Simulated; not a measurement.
## AgI: stiffness from a series of strains

```yaml
crystal:
  lattice:
    - [4.58000, 0.00000, 0.00000]
    - [0.00000, 4.58000, 0.00000]
    - [0.00000, 0.00000, 6.00000]
  atoms:
    - { symbol: Ag, position: [0.00000, 0.00000, 0.00000] }
    - { symbol: Ag, position: [0.50000, 0.50000, 0.00000] }
    - { symbol: I, position: [0.50000, 0.00000, 0.30000] }
    - { symbol: I, position: [0.00000, 0.50000, 0.70000] }
```

Atoms are numbered in the order listed.

The cell is COD entry 1509387, as deposited and not checked against the literature; nothing was relaxed.

No spin–orbit coupling, which matters for the heavy atoms here.

The calculation used DFT, PBE, all-electron LAPW, scalar-relativistic.

Numerical set-up: a Γ-centred 5×5×4 k mesh, Fermi–Dirac smearing of 0.01 eV, basis error target 1 meV/atom, no spin polarisation.

The strain is applied along the Cartesian axes of the cell as listed (the other components stay zero). Fractional coordinates are held (clamped ions).

σ is the change of stress from the unstrained cell, whose pressure is 0.65 GPa (positive in compression); in σ tension is positive, so slopes are stress–strain coefficients at that pressure.

Only quantities that a quadratic follows smoothly over the whole series are listed; rougher ones are left out.

| εzz | σzz (GPa) | σxx (GPa) |
| --- | --- | --- |
| -0.0300 | -1.38 | -1.12 |
| -0.0100 | -0.45 | -0.35 |
| 0.0000 | 0.00 | 0.00 |
| 0.0100 | 0.43 | 0.32 |
| 0.0200 | 0.85 | 0.63 |
| 0.0300 | 1.25 | 0.91 |

Task: Fit the series and read off the stiffness at zero strain.

Result: Least-squares fits y = p0 + p1 x + p2 x² to the rows give σzz (GPa): p1 = 43.9, p2 = -70; σxx (GPa): p1 = 33.8, p2 = -110. So C33 = 44 GPa and C13 = 34 GPa, for these axes.

Task: One run, at εzz = -0.0200, is withheld. Predict its row.

Result: The fits give -0.91, -0.72; the run gave -0.91, -0.72.

Cost: 7 timed runs behind this (inputs of 4 atoms) needed 27 to 50 s of wall time each (median 39 s), on one thread of various Arm Neoverse and Intel Xeon processors. Launch command: `dft run input.yaml --threads 1 --pin off --max-ram 4096MiB --backend cpu --events-out ev --progress --plain --runs-dir out`. The hosts were shared, and the program was a development build.
